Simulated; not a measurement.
Computed with an electronic-structure code, not measured. Plane-wave DFT: an element X is put into a periodic supercell of the crystal below and the atoms relax. X is one of the candidates, and is told by the neutral defect's formation energy over the elements (uncorrected), its moments where the run had spin, and its relaxed neighbours, eight at most.

```
cell
1.0
     0.0000    3.3100    3.3100
     3.3100    0.0000    3.3100
     3.3100    3.3100    0.0000
Cd Te
1 1
Direct
  0.0000 0.0000 0.0000
  0.2500 0.2500 0.2500
```

| quantity | value |
| --- | --- |
| host atoms in supercell | 32 |
| functional | PBE |
| wave cutoff | 420 eV |
| k mesh | 2, 2, 2 |
| k shift | 0.5, 0.5, 0.5 mesh steps |
| gaussian smearing | 0.02 eV |
| start displacement | 0 angstrom |
| electrons started on | no chosen atoms |
| candidate elements | O, Ti, Mn, Cu, Sr, Ba |
| found formation energy | -1.498 eV |
| found largest move from host sites | 0.414 angstrom |

```json
{"supercell vector": "A", "supercell times a (host cell vectors)": "-1", "supercell times b (host cell vectors)": "-1", "supercell times c (host cell vectors)": "3"}
{"supercell vector": "B", "supercell times a (host cell vectors)": "-1", "supercell times b (host cell vectors)": "-1", "supercell times c (host cell vectors)": "-1"}
{"supercell vector": "C", "supercell times a (host cell vectors)": "3", "supercell times b (host cell vectors)": "-1", "supercell times c (host cell vectors)": "-1"}
```

```csv
change element,change kind,change place a (host cell vectors),change place b (host cell vectors),change place c (host cell vectors)
X,on Cd,-1,-1,0
```

| found neighbour element | found neighbour distance (angstrom) |
| --- | --- |
| Te | 3.28 |
| Te | 3.28 |
| Te | 3.28 |
| Te | 3.28 |

Question: Which element is X?

Answer: Ba.

Caveats: the atoms kept the symmetry of the start, so a distorted state could lie lower; the supercell is small.

Cost: 4 timed runs behind this (inputs of 2 to 32 atoms) took 1.4 s to 1.7 min of wall time each, on 8 threads of Arm Neoverse V2. For example: PBE cell relaxation (2 atoms), 1.7 s; PBE single point (32 atoms), 14 s; PBE relaxation (32 atoms), 1.7 min. Launch command: `dft run input.yaml --threads 8 --pin off --max-ram 16384MiB --backend cpu --events-out ev --progress --plain --runs-dir out`. This isn't a like-for-like benchmark. The machines were shared, so the times are rough. The program was a development build.
